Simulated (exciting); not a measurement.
# Si (P-1) in exciting: single point with LDA

Aim: the single point of Si with LDA.

Everything below comes from runs of exciting sodium. Logs are shortened: lines on timing, memory, paths and dates and some standing lists are left out, and cuts for length are marked.

### Step 1. Starting point

The typed cell holds 2 atoms: a = 3.812 Å, b = 3.797 Å, c = 3.810 Å, α = 61.97°, β = 60.64°, γ = 62.03°.

### Step 2. Single point, LDA

Input file input.xml:

```xml
<input>
  <title>Si</title>
  <structure speciespath="./" tshift="false">
    <crystal scale="1">
      <basevect>-0.108381462426 5.149431880012 5.034980617275</basevect>
      <basevect>5.074419201495 -0.143811937536 5.070412982111</basevect>
      <basevect>5.035390687844 5.145835731197 -0.104783423884</basevect>
    </crystal>
    <species speciesfile="Si.xml" rmt="2">
      <atom coord="0.500000000000 0.500000000000 0.500000000000"/>
      <atom coord="0.750000000000 0.750000000000 0.750000000000"/>
    </species>
  </structure>
  <groundstate do="fromscratch" ngridk="8 8 8" rgkmax="7.5" gmaxvr="14" lmaxapw="10" lmaxmat="10" lmaxvr="8" xctype="LDA_PW" stype="Gaussian" swidth="0.00036749" nempty="10" ValenceRelativity="iora*" epsengy="1e-05" epspot="1e-05" maxscl="60" tforce="true" outputlevel="normal"/>
  <properties>
    <chargedensityplot>
      <plot3d>
        <box grid="20 19 20">
          <origin coord="0 0 0"/>
          <point coord="1 0 0"/>
          <point coord="0 1 0"/>
          <point coord="0 0 1"/>
        </box>
      </plot3d>
    </chargedensityplot>
    <elfplot>
      <plot3d>
        <box grid="20 19 20">
          <origin coord="0 0 0"/>
          <point coord="1 0 0"/>
          <point coord="0 1 0"/>
          <point coord="0 0 1"/>
        </box>
      </plot3d>
    </elfplot>
    <exccplot>
      <plot3d>
        <box grid="20 19 20">
          <origin coord="0 0 0"/>
          <point coord="1 0 0"/>
          <point coord="0 1 0"/>
          <point coord="0 0 1"/>
        </box>
      </plot3d>
    </exccplot>
  </properties>
</input>
```

Potentials or basis: all-electron LAPW+lo, shipped species files, valence relativity iora*.

The run is started by

```
$ OMP_NUM_THREADS=1 exciting_smp
```

INFO.OUT:

```text
================================================================================
EXCITING SODIUM started
[... 10 lines left out ...]

 Lattice vectors (cartesian) :
     -0.1083814624      5.1494318800      5.0349806173
      5.0744192015     -0.1438119375      5.0704129821
      5.0353906878      5.1458357312     -0.1047834239

 Reciprocal lattice vectors (cartesian) :
     -0.6020166302      0.6017114747      0.6195586142
      0.6106121226     -0.5850547777      0.6114976388
      0.6195022746      0.6025406479     -0.6029019156

 Unit cell volume                           :     272.1571406656
 Brillouin zone volume                      :       0.9114227642

 Species :    1 (Si)
     parameters loaded from                 :    Si.xml
     name                                   :    silicon
     nuclear charge                         :     -14.00000000
     electronic charge                      :      14.00000000
     atomic mass                            :   51196.73454000
     muffin-tin radius                      :       2.00000000
     # of radial points in muffin-tin       :     300

     atomic positions (lattice) :
       1 :   0.50000000  0.50000000  0.50000000
       2 :   0.75000000  0.75000000  0.75000000

 Total number of atoms per unit cell        :       2

 Spin treatment                             :    spin-unpolarised

 Number of Bravais lattice symmetries       :       2
 Number of crystal symmetries               :       2

 k-point grid                               :       8    8    8
 Total number of k-points                   :     260
 k-point set is reduced with crystal symmetries

 R^MT_min * |G+k|_max (rgkmax)              :       7.50000000
 Species with R^MT_min                      :       1 (Si)
 Maximum |G+k| for APW functions            :       3.75000000
 Maximum |G| for potential and density      :      14.00000000

 G-vector grid sizes                        :      36    32    36
 Total number of G-vectors                  :   12605

 Maximum angular momentum used for
     APW functions                          :      10
     computing H and O matrix elements      :      10
     potential and density                  :       8
     inner part of muffin-tin               :       2

 Total nuclear charge                       :     -28.00000000
 Total electronic charge                    :      28.00000000
 Total core charge                          :      20.00000000
 Total valence charge                       :       8.00000000

 Number of empty states                     :      10
 Total number of valence states             :      15

 Maximum Hamiltonian size                   :     265
 Maximum number of plane-waves              :     257
 Total number of local-orbitals             :       8

 Exchange-correlation type                  :       3
     Perdew-Wang, Phys. Rev. B 45, 13244 (1992)

 Smearing scheme                            :    Gaussian
 Smearing width                             :       0.00036749

 Using multisecant Broyden potential mixing
[... 16 lines left out ...]
+ SCF iteration number :    1                                                  +
++++++++++++++++++++++++++++++++++++++++++++++++++++++++++++++++++++++++++++++++
 Total energy                               :      -578.93233620
 _______________________________________________________________
 Fermi energy                               :         0.18799889
 Kinetic energy                             :       578.44604804
 Coulomb energy                             :     -1117.66389766
 Exchange energy                            :       -37.56769046
 Correlation energy                         :        -2.14679611
[... 310 lines left out ...]
 RMS change in effective potential (target) :  0.229836E-08  ( 0.100000E-04)
 Absolute change in total energy   (target) :  0.747034E-06  ( 0.100000E-04)
 Charge distance                   (target) :  0.610733E-08  ( 0.100000E-04)
 Abs. change in max-nonIBS-force   (target) :  0.236797E-07  ( 0.500000E-04)

++++++++++++++++++++++++++++++++++++++++++++++++++++++++++++++++++++++++++++++++
| Convergency criteria checked for the last 2 iterations                       +
| Convergence targets achieved. Performing final SCF iteration                 +
++++++++++++++++++++++++++++++++++++++++++++++++++++++++++++++++++++++++++++++++
 Total energy                               :      -578.07977995
 _______________________________________________________________
 Fermi energy                               :         0.19820392
 Kinetic energy                             :       579.05578622
 Coulomb energy                             :     -1117.45452649
 Exchange energy                            :       -37.53600902
 Correlation energy                         :        -2.14503067

 DOS at Fermi energy (states/Ha/cell)       :         0.00000000

 Electron charges :
     core                                   :        20.00000000
     core leakage                           :         0.00761241
     valence                                :         8.00000000
     interstitial                           :         4.43559834
     charge in muffin-tin spheres :
                  atom     1    Si          :        11.78220083
                  atom     2    Si          :        11.78220083
     total charge in muffin-tins            :        23.56440166
     total charge                           :        28.00000000

 Estimated fundamental gap                  :         0.01277903
        valence-band maximum at    1      0.0000  0.0000  0.0000
     conduction-band minimum at   34      0.5000  0.5000  0.0000

++++++++++++++++++++++++++++++++++++++++++++++++++++++++++++++++++++++++++++++++
+ Self-consistent loop stopped                                                 +
++++++++++++++++++++++++++++++++++++++++++++++++++++++++++++++++++++++++++++++++
 STATE.OUT is written

--------------------------------------------------------------------------------
- Writing atomic positions and forces                                          -
--------------------------------------------------------------------------------

 Atomic positions (lattice) :
 atom     1  Si  :     0.50000000    0.50000000    0.50000000
 atom     2  Si  :     0.75000000    0.75000000    0.75000000

 Total atomic forces including IBS (cartesian) :
 atom     1  Si  :    -0.00522664   -0.00314576   -0.00545895
 atom     2  Si  :     0.00522664    0.00314576    0.00545895

 Atomic force components including IBS (cartesian) :
 atom     1  Si  :     0.01415138    0.00678408    0.01488556   HF force
                 :    -0.01964163   -0.01010550   -0.02061882   core correction
                 :     0.00026361    0.00017566    0.00027430   IBS correction
 atom     2  Si  :    -0.01415138   -0.00678408   -0.01488556   HF force
                 :     0.01964163    0.01010550    0.02061882   core correction
                 :    -0.00026361   -0.00017566   -0.00027430   IBS correction

********************************************************************************
* Groundstate module stopped                                                   *
********************************************************************************

================================================================================
| EXCITING SODIUM stopped                                                      =
================================================================================
```

stdout:

```text
Info(rhoplot):
 3D density plot written to RHO3D.xml

Info(potplot):
 3D Coulomb potential plot written to VCL3D.xml
 3D exchange-correlation potential plot written to VXC3D.xml

Info(elfplot): 3D ELF plot written to ELF3D.xml
```

LINENGY.OUT:

```text
Species :    1 (Si), atom :    1
 APW functions :
  l =  0, order =  1 :   0.1500000000
  l =  1, order =  1 :   0.2825000000
  l =  2, order =  1 :   0.1500000000
  l =  2, order =  2 :   0.1500000000
  l =  3, order =  1 :   0.1500000000
  l =  3, order =  2 :   0.1500000000
[... 12 lines left out ...]
  l = 10, order =  1 :   0.1500000000
  l = 10, order =  2 :   0.1500000000
 local-orbital functions :
  l.o. =  1, l =  0, order =  1 :   0.1500000000
  l.o. =  1, l =  0, order =  2 :   0.1500000000
  l.o. =  2, l =  1, order =  1 :   0.2825000000
  l.o. =  2, l =  1, order =  2 :   0.2825000000

Species :    1 (Si), atom :    2
 APW functions :
  l =  0, order =  1 :   0.1500000000
  l =  1, order =  1 :   0.2825000000
  l =  2, order =  1 :   0.1500000000
  l =  2, order =  2 :   0.1500000000
  l =  3, order =  1 :   0.1500000000
  l =  3, order =  2 :   0.1500000000
[... 12 lines left out ...]
  l = 10, order =  1 :   0.1500000000
  l = 10, order =  2 :   0.1500000000
 local-orbital functions :
  l.o. =  1, l =  0, order =  1 :   0.1500000000
  l.o. =  1, l =  0, order =  2 :   0.1500000000
  l.o. =  2, l =  1, order =  1 :   0.2825000000
  l.o. =  2, l =  1, order =  2 :   0.2825000000
```

Run time: 4.2 min. Hardware: 1 thread of Intel Xeon Platinum 8259CL at 2.50GHz (Skylake/Cascade Lake), shared host; peak memory 0.14 GiB.

What came out:

* Free energy: -15730.3522 eV
* Largest force: 0.421 eV/Å
* Band gap on the k mesh: 0.35 eV, indirect (least direct gap 2.19 eV)
* All electrons inside the program's atomic spheres: Si 11.78 (radii Si 2.0 bohr)

Forces in eV/Å, atoms in the order of the input:
```
Si  -0.269 -0.162 -0.281
Si   0.269  0.162  0.281
```

Levels at points of the mesh, in eV from the valence-band top:
```csv
k point,band 1,band 2,band 3,band 4,band 5,band 6,band 7,band 8
"(0.00, 0.00, 0.00)",-11.98,-0.17,-0.02,0.00,2.19,2.33,2.57,3.34
"(0.50, 0.00, 0.00)",-9.71,-7.01,-1.31,-1.11,1.37,3.03,3.56,7.51
"(0.00, 0.50, 0.00)",-9.80,-6.98,-1.26,-1.04,1.53,3.21,3.42,7.58
"(0.50, 0.50, 0.00)",-7.94,-7.70,-3.10,-2.80,0.35,0.67,9.64,9.80
"(0.00, 0.00, 0.50)",-9.70,-7.01,-1.32,-1.12,1.35,3.02,3.56,7.51
"(0.50, 0.00, 0.50)",-8.01,-7.89,-2.86,-2.70,0.60,0.76,9.71,9.84
"(0.00, 0.50, 0.50)",-7.94,-7.71,-3.08,-2.80,0.36,0.67,9.63,9.79
"(0.50, 0.50, 0.50)",-9.42,-7.09,-1.51,-1.32,0.99,3.02,3.28,7.24
```

A k mesh can miss the band edges.
